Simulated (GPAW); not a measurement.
The system is YCu.

```
CELL_PARAMETERS angstrom
3.45812 0.00000 0.00000
0.00000 3.45812 0.00000
0.00000 0.00000 3.45812
ATOMIC_POSITIONS crystal
Y 0.00000 0.00000 0.00000
Cu 0.50000 0.50000 0.50000
```

The cell comes from a database or a generator and needn't be the stable form of this composition.

| Item | Value |
| --- | --- |
| Program | GPAW 26.7.0 |
| Task | relaxation of cell and atoms |
| Functional | PBEsol |
| Dispersion | D4 |
| Potentials or basis | PAW data sets generated in the run's folder for this functional |
| Cutoff | 600 eV |
| Basis | pw |
| k mesh | 8 × 8 × 8 |
| Occupations | fermi-dirac, width 0.05 eV |
| Spin | no spin polarisation |

At the start: pressure -3.6 GPa; volume 20.68 Å³/atom.

Question: How do energy, volume and symmetry change on relaxing?

Answer: Over 4 steps the energy falls by 11.7 meV/atom and the volume is 19.67 Å³/atom (-4.9 %); space group Pm-3m (No. 221, to 0.05 Å).

The path:
| step | energy change (eV) | largest force (eV/Å) | pressure (GPa) | volume (Å³) |
| --- | --- | --- | --- | --- |
| 1 | 0.0000 | 0.0000 | -3.65 | 41.35 |
| 2 | -0.0084 | 0.0000 | -2.97 | 40.94 |
| 3 | -0.0233 | 0.0000 | 0.17 | 39.25 |
| 4 | -0.0234 | 0.0000 | -0.01 | 39.34 |

Final structure:
```
Y Cu
1.0
     3.40102    0.00000    0.00000
     0.00000    3.40102    0.00000
     0.00000    0.00000    3.40102
Y Cu
1 1
Direct
  0.00000 0.00000 0.00000
  0.50000 0.50000 0.50000
```

Caveat: with these Cu and Au data sets, volumes or pressures lay over 1.5 % or 2 GPa off other programs in two to four cells of ten; the real-space grid changes only in steps as the cell moves; pairwise dispersion overbinds metals, which lowers pressure and volume.

The PBEsol+D4 cell relaxation behind this (2 atoms in its input) took 64 s of wall time on one thread of Arm Neoverse V2. The host was shared, so the time is rough.
